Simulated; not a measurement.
Here is a calculation.

File input.yaml:

```yaml
crystal:
  lattice:
    - [1.4407811828, 0.8318354037, 5.0020960731]
    - [-1.4407811828, 0.8318354037, 5.0020960731]
    - [0.0, -1.6636708075, 5.0020960731]
  atoms:
    - { symbol: Mo, position: [0.75710852, 0.75710852, 0.75710852] }
    - { symbol: Mo, position: [0.24289148, 0.24289148, 0.24289148] }
    - { symbol: "N", position: [0.0, 0.0, 0.0] }
hamiltonian:
  xc: pbesol
  pseudopotentials: { kind: paw }
kpoints:
  mp_grid: { grid: [11, 11, 11] }
  band_path:
    path:
      - [[0.0, 0.0, 0.0], [0.5, 0.0, 0.0], [0.5, 0.1851032094, -0.1851032094]]
      - [[0.8148967906, 0.5, 0.1851032094], [0.5, 0.5, 0.5], [0.0, 0.0, 0.0], [0.3425516047, 0.0, -0.3425516047]]
      - [[0.6574483953, 0.3425516047, 0.0], [0.5, 0.5, 0.0], [0.6574483953, 0.6574483953, 0.1851032094], [0.5, 0.5, 0.5]]
      - [[0.5, 0.0, 0.0], [0.8148967906, 0.3425516047, 0.3425516047]]
    npoints: 14
scf:
  occupations: { method: fermi_dirac, width: 0.05 }
  n_extra_bands: 7
output:
  forces: true
  stress: true
  eigenvalues: true
  fatbands: true
```

Potentials or basis: built-in PAW.

Run with:

```console
$ dft run input.yaml --threads 2 --pin off --max-ram 5632MiB --backend cpu --events-out ev --progress --plain --runs-dir out
```

Question: Predict the largest force.

Answer: 0.276 eV/Å.

Question: Predict the band gap on the k mesh.

Answer: None (metal or under the smearing width).

Forces in eV/Å, atoms in the order of the input:
```
Mo   0.000  0.000 -0.276
Mo   0.000  0.000  0.276
N    0.000  0.000  0.000
```

Caveat: the PAW data sets come from PBE, with cores solved anew for the run's functional, which leaves a small shift of forces and pressure.

Time and hardware: the PBEsol band structure behind this (3 atoms in its input) took 13 s of wall time on 2 threads of AMD EPYC (Zen 3), with a peak memory of 0.4 GiB. The host was shared, so the time is rough. The program was a development build.
